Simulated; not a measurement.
# Sb: the effect of functional

The system is Sb.

```
CELL_PARAMETERS angstrom
3.37675 0.00000 0.00000
-1.68837 2.92435 0.00000
0.00000 0.00000 5.50639
ATOMIC_POSITIONS crystal
Sb 0.66667 0.33333 0.75000
Sb 0.33333 0.66667 0.25000
```

This isn't the form of Sb at room conditions, which is rhombohedral.

The cell isn't the ideal one: volume scaled by 1.02.

Alike in all runs:

```yaml
Program: an electronic-structure code
Task: single point
Potentials_or_basis: all-electron LAPW, scalar-relativistic
Basis_error_allowed: 0.001 eV/atom
k_mesh: 9 × 9 × 5
Occupations: fermi-dirac, width 0.05 eV
Spin: no spin polarisation
```

| functional | cutoff | pressure (GPa) |
| --- | --- | --- |
| LDA | 154 eV (chosen from the basis error) | ? |
| PBEsol | 154 eV (chosen from the basis error) | -2.7 |
| r2SCAN | 153 eV (chosen from the basis error) | -0.5 |

Task: What does the run with functional LDA give?

Result: Pressure -3.8 GPa.

Wall times with 2 atoms in the input: LDA single point, 4.2 s; PBEsol single point, 4.4 s; r2SCAN single point, 5.7 s. They ran on one thread of Intel Xeon Platinum 8488C (Sapphire Rapids). Each time covers all that its run computed. The hosts were shared with other jobs. The program was a development build.
